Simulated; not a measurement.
## CaP2Rh2: what changed settings do

All trials start from this input:

```yaml
crystal:
  lattice:
    - [-2.007776695, 2.007776695, 4.8337190747]
    - [2.007776695, -2.007776695, 4.8337190747]
    - [2.007776695, 2.007776695, -4.8337190747]
  atoms:
    - { symbol: Ca, position: [0.0, 0.0, 0.0] }
    - { symbol: P, position: [0.61553446, 0.61553446, 0.0] }
    - { symbol: P, position: [0.38446554, 0.38446554, 0.0] }
    - { symbol: Rh, position: [0.75, 0.25, 0.5] }
    - { symbol: Rh, position: [0.25, 0.75, 0.5] }
basis:
  ecutwfc: 420
kpoints:
  mp_grid: { grid: [6, 6, 6] }
hamiltonian:
  xc: pbe
scf:
  occupations: { method: gaussian, width: 0.1 }
output:
  forces: true
  stress: true
  eigenvalues: true
```

Command:

```bash
dft run input.yaml --threads 1 --pin off --max-ram 1331MiB --backend cpu --events-out ev --progress --plain --runs-dir out
```

The run converges in 7 SCF iterations on 30 irreducible k-points: pressure 2.51 GPa, largest force 0.025 eV/Å, no gap.

The inputs are trials, many of them unsound on purpose. Their numbers show the effect of the settings and aren't properties of the material. Each trial's input is given as a difference from the reference's; energies are extrapolated to zero smearing where there is one, and pressure is positive in compression. Charged cells sit in a uniform background, and their pressures hang on that convention.

Trial 1:

```diff
 crystal:
   atoms:
-    - { symbol: Ca, position: [0.0, 0.0, 0.0] }
-    - { symbol: P, position: [0.61553446, 0.61553446, 0.0] }
-    - { symbol: P, position: [0.38446554, 0.38446554, 0.0] }
-    - { symbol: Rh, position: [0.75, 0.25, 0.5] }
-    - { symbol: Rh, position: [0.25, 0.75, 0.5] }
+    - { symbol: Ca, position: [0.828, 0.045, 0.39] }
+    - { symbol: P, position: [1.44353446, 0.66053446, 0.39] }
+    - { symbol: P, position: [1.21246554, 0.42946554, 0.39] }
+    - { symbol: Rh, position: [1.578, 0.295, 0.89] }
+    - { symbol: Rh, position: [1.078, 0.795, 0.89] }
 basis:
-  ecutwfc: 420
+  ecutwfc: 0
+  ecutrho_ratio: 3
 scf:
+  n_extra_bands: 12
+  max_iter: 85
+md:
+  n_steps: 4
+  timestep: 1.0
+  ensemble: nvt_langevin
```

The program refuses the input:

```text
Error: invalid value for `md.temperature`: is required — the nvt_* ensembles, npt_langevin and the maxwell_boltzmann velocity draw need a target temperature in K
```

Next try, with these keys changed back:

```diff
-md:
-  n_steps: 4
-  timestep: 1.0
-  ensemble: nvt_langevin
```

The program refuses the input:

```text
Error: invalid value for `basis.ecutwfc`: must be finite and > 0; got 0 eV
```

Next try, with these keys changed back:

```diff
 basis:
-  ecutwfc: 0
+  ecutwfc: 420
```

The run converges in 7 SCF iterations on 30 irreducible k-points: energy 0.03 meV per atom below the reference, pressure 2.51 GPa, largest force 0.025 eV/Å, no gap. It warns that the density cutoff lies under the recommended one.

Trial 2:

```diff
 basis:
-  ecutwfc: 420
+  ecutwfc: 55.0
+  precision: f64
 hamiltonian:
+  pseudopotentials: { kind: gth }
 scf:
+  max_iter: 98
+magnetization:
+  spin_polarized: true
+  initial_magnetization: 6.0
+  spin_locking: { lock_magnetization: hard }
```

The program refuses the input:

```text
Error: YAML parse error: error: line 19 column 29: unknown variant `gth`, expected one of nc, nc_fr, paw, paw_fr, all_electron
```

Next try, with these keys changed back:

```diff
 hamiltonian:
-  pseudopotentials: { kind: gth }
```

The run converges in 18 SCF iterations on 30 irreducible k-points: energy 310 eV per atom above the reference, pressure -2848 GPa (unreliable at so low a cutoff), largest force 6.318 eV/Å (unreliable too), no gap, cell moment 6.00 μB. It warns that the cutoff lies under the recommended one, 420 eV for these potentials; that the SCF threshold is loose for the stress.

Trial 3:

```diff
 basis:
+  ecutrho_ratio: 8
 kpoints:
-  mp_grid: { grid: [6, 6, 6] }
+  mp_grid: { grid: [4, 4, 4] }
 hamiltonian:
-  xc: pbe
+  xc: lda
```

The run converges in 6 SCF iterations on 13 irreducible k-points: pressure -6.88 GPa, largest force 0.305 eV/Å, no gap.

Trial 4:

```diff
 kpoints:
-  mp_grid: { grid: [6, 6, 6] }
+  mp_grid: { grid: [2, 2, 2] }
 hamiltonian:
+  hubbard: { sites: [{ species: Rh, l: d, u_eff: 5.1 }] }
```

The run converges in 10 SCF iterations on 4 irreducible k-points: pressure -0.58 GPa, largest force 0.156 eV/Å. Under a U the state reached may not be the lowest.

Trial 5:

```diff
 hamiltonian:
-  xc: pbe
+  xc: pbesol
 scf:
+  max_iter: 40
```

The run converges in 7 SCF iterations on 30 irreducible k-points: pressure -3.20 GPa, largest force 0.228 eV/Å, no gap.

Trial 6:

```diff
 crystal:
   atoms:
-    - { symbol: Rh, position: [0.75, 0.25, 0.5] }
-    - { symbol: Rh, position: [0.25, 0.75, 0.5] }
+    - { symbol: Rh, position: [0.75, 0.25, 0.5], spin: 1.0 }
+    - { symbol: Rh, position: [0.25, 0.75, 0.5], spin: 1.0 }
 kpoints:
-  mp_grid: { grid: [6, 6, 6] }
+  mp_grid: { grid: [2, 2, 2] }
 scf:
+  lower_state_search: "off"
 output:
+  populations: true
+magnetization:
+  spin_polarized: true
```

The run converges in 14 SCF iterations on 4 irreducible k-points: energy 54.5 meV per atom below the reference, pressure 0.26 GPa, largest force 0.032 eV/Å, no gap, cell moment 0.49 μB.

Trial 7:

```diff
 basis:
+  ecutrho_ratio: 2
 scf:
+  max_iter: 84
```

The run converges in 7 SCF iterations on 30 irreducible k-points: energy 0.27 meV per atom below the reference, pressure 2.52 GPa, largest force 0.025 eV/Å, no gap. It warns that the density cutoff lies under the recommended one.

Trial 8:

```diff
 basis:
-  ecutwfc: 420
+  ecutwfc: 500
 kpoints:
-  mp_grid: { grid: [6, 6, 6] }
+  mp_grid: { kspacing: 1.5 }
 hamiltonian:
-  xc: pbe
+  xc: r2scan
 scf:
+  mixing: { beta: 0.31, preconditioner: none, globalisation: backtrack }
+  initial_density: { chi_scale: 0, normalization: atom }
+  max_iter: 72
```

The run converges in 10 SCF iterations on 4 irreducible k-points: pressure -2.61 GPa, largest force 0.085 eV/Å.

Trial 9:

```diff
 kpoints:
-  mp_grid: { grid: [6, 6, 6] }
+  mp_grid: { grid: [4, 4, 4] }
```

The run converges in 7 SCF iterations on 13 irreducible k-points: energy 0.18 meV per atom above the reference, pressure 2.51 GPa, largest force 0.082 eV/Å, no gap.

Trial 10:

```diff
+total_charge: 1
 basis:
-  ecutwfc: 420
+  ecutwfc: 670
 kpoints:
-  mp_grid: { grid: [6, 6, 6] }
+  mp_grid: { grid: [1, 1, 1] }
+magnetization:
+  spin_polarized: true
+  initial_magnetization: 1.0
+  spin_locking: { lock_magnetization: hard }
```

The run converges in 11 SCF iterations on 1 irreducible k-point: pressure 29.87 GPa (with the neutralising background of the charged cell), largest force 5.904 eV/Å, gap on the sampled k-points 0.93 eV (the reference is a metal, so it comes from the sampling or the changed settings), cell moment 1.00 μB. It warns that the state wasn't tested for a lower one; that the SCF threshold is loose for the stress.

Wall times with 5 atoms in the input, where recorded: LDA single point, 9.1 s; PBE+U single point, 9.3 s; PBE single point (7 runs), 7.8 to 30 s each; r2SCAN single point, 16 s; PBEsol single point, 17 s. They ran on one thread (processor not recorded). The times give a sense of scale, and aren't a controlled comparison. The program was a development build.
